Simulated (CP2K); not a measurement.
Crystal: Ta2O5.

```xyz
7
Lattice="5.5310 0.0000 0.0000 1.5290 5.3154 0.0000 -3.3361 -2.5117 4.4597" Properties=species:S:1:pos:R:3 pbc="T T T"
Ta    2.6312    1.8700    3.9286
Ta    1.1994    0.7920    0.5311
O     0.7581    2.5944    0.1387
O    -0.1946   -0.2512    1.2206
O     4.0190    2.9212    3.2392
O     1.0211    2.7924    4.3210
O     2.0346    1.1725    2.2299
```

The cell comes from a database or a generator and needn't be the stable form of this composition.

Base run:

```yaml
Program: CP2K 2026.2
Functional: LDA
Potentials_or_basis: GTH_POTENTIALS Ta GTH-PADE-q13, O GTH-PADE-q6; DZVP-MOLOPT-SR-GTH basis
Density_cutoff: 8163 eV
k_mesh: 5 × 5 × 5
Occupations: fermi-dirac, width 0.05 eV
Spin: no spin polarisation
Hubbard_terms: Ta d U = 8.0 eV
```

Its results: band gap on the k mesh 4.57 eV, direct; largest force 1.665 eV/Å.

Problem. The run is repeated on the same cell with these changes: hubbard terms from Ta d U = 8.0 eV to none. What comes out?

Solution. Band gap on the k mesh 3.59 eV, indirect (least direct gap 3.73 eV); largest force 1.653 eV/Å.

The U term pushes filled and empty states of the shell apart.

Caveats: spin-orbit coupling is left out, which moves the levels of the heavy elements; an odd mesh through Γ misses points on the zone boundary, where band edges often lie; the basis of atomic orbitals isn't converged, which shifts pressures, moduli and gaps; forces of over 1 eV/Å show positions far from the minimum, so gaps and moduli don't describe the material at rest; this program's U acts on Mulliken populations of all basis functions of the shell, so it isn't the U of plane-wave codes (some runs); energies scatter by some meV and the pressure isn't listed (some runs).

Wall times with 7 atoms in the input: LDA single point, 50 s; LDA+U single point, 56 s. They ran on one thread of Arm Neoverse V2. Launch command: `OMP_NUM_THREADS=1 cp2k.psmp -i ta2o5_scf.inp -o ta2o5_scf.out`. Each time covers all that its run computed. The hosts were shared with other jobs.
